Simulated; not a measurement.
A crystal relaxed with r2SCAN in a plane-wave code has space group I-4m2 (No. 119) and a = 7.190 Å, c = 12.125 Å.

```
atom  site       x       y       z
  Xx    2a  0.0000  0.0000  0.0000
  Xx    8i  0.7059  0.5000  0.2878
   O    8i  0.0000  0.1818  0.0790
   O    4e  0.5000  0.5000  0.2336
   O    8h  0.8166  0.3166  0.2500
```

With r2SCAN the gap is 6.57 eV and direct, at Γ. HSE06 gives a direct gap of 7.47 eV at Γ. Meshes: r2SCAN 6×6×6, HSE06 4×4×4. r2SCAN's ε∞ is 1.8 along all three axes, to this precision.

Problem. Which element is Xx?
A. C
B. Si
C. Pb
D. Ge

Solution. B. Xx is Si: SiO2 (I-4m2) from a database of computed structures. Si has 4 O at 1.62 Å; Si has 4 O at 1.61–1.62 Å; O has 2 Si at 1.62 Å; O has 2 Si at 1.61 Å.

No spin polarisation and no zero-point or thermal motion.

For a response run the program warns that the ground state's bands aren't all converged, so ε∞ carries an extra error.

For some runs the program warns that the potential is rough where the density is thin, which bears on empty states near the vacuum.

Run times: 7 timed runs behind this (inputs of 15 atoms) took 9.3 s to 2.2 min of wall time each (median 27 s), on one NVIDIA H100 GPU, with 2 threads of AMD EPYC 7R13 (Zen 3). The hosts were shared with other jobs. The program was a development build.
